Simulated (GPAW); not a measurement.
**W: relaxation of cell and atoms with r2SCAN+U**

The system is W.

```
W
1.0
     0.00000    2.03000    2.03000
     2.03000    0.00000    2.03000
     2.03000    2.03000    0.00000
W
1
Direct
  0.00000 0.00000 0.00000
```

This isn't the form of W at room conditions, which is bcc.

* Program: GPAW 26.7.0
* Task: relaxation of cell and atoms
* Functional: r2SCAN
* Potentials or basis: GPAW PAW data sets (gpaw-data 1.2.1)
* Cutoff: 600 eV
* Basis: pw
* k mesh: 7 × 7 × 7
* Occupations: fermi-dirac, width 0.05 eV
* Spin: collinear spin, ferromagnetic start
* Starting moments: [0.5] μB
* Hubbard terms: W d U = 5.3 eV
* U projector left unscaled: no
* convergence: density=1e-05 forces=0.0001
* random start of the orbitals: yes
* Maxiter: 75
* Optimizer: LBFGS
* Fmax: 0.05 eV/Å
* Max steps: 60

- Relaxed volume: 17.07 Å³/atom
- Relaxed cell: a = 2.890 Å, b = 2.890 Å, c = 2.890 Å, α = 60.00°, β = 60.00°, γ = 60.00°
- Space group after relaxing (to 0.05 Å): Fm-3m (No. 225)
- Energy gained by relaxing: 5.0 meV/atom
- Ionic steps: 3
- Pressure after relaxing: 0.0 GPa
- Band gap on the k mesh: none (metal or under the smearing width)
- Net moment: 0.67 μB per cell
- Site moments: W +0.64 μB

The path:
```
step  energy change (eV)  largest force (eV/Å)  pressure (GPa)  volume (Å³)
   1              0.0000                0.0000            5.07        16.73
   2             -0.0048                0.0000           -0.72        17.11
   3             -0.0050                0.0000           -0.04        17.07
```

Final structure:
```
CELL_PARAMETERS angstrom
0.00000 2.04345 2.04345
2.04345 0.00000 2.04345
2.04345 2.04345 0.00000
ATOMIC_POSITIONS crystal
W 0.00000 0.00000 0.00000
```

Levels at points of the mesh, in eV from the Fermi level:
Spin up:
| k point | band 5 | band 6 | band 7 | band 8 | band 9 | band 10 |
| --- | --- | --- | --- | --- | --- | --- |
| (0.00, 0.00, 0.00) | -9.54 | -2.50 | -2.50 | -2.50 | 3.66 | 3.66 |
Spin down:
| k point | band 3 | band 4 | band 5 | band 6 | band 7 | band 8 | band 9 | band 10 |
| --- | --- | --- | --- | --- | --- | --- | --- | --- |
| (0.00, 0.00, 0.00) | -38.87 | -38.87 | -9.59 | 0.31 | 0.31 | 0.31 | 4.49 | 4.49 |

Wall time 2.9 min on 1 thread of Arm Neoverse V1, with other jobs on the host, peak memory 0.47 GiB.

Caveat: the k mesh is coarse (spacing up to 0.38 Å⁻¹), so the values aren't converged; each step starts from the last one's moments, so a moment once lost doesn't come back; the real-space grid changes only in steps as the cell moves; the PAW data sets were made with another functional, which shifts forces and pressure a little; the U is typed as a test and isn't derived for this compound. The state reached can hang on the start; a lower one may exist.
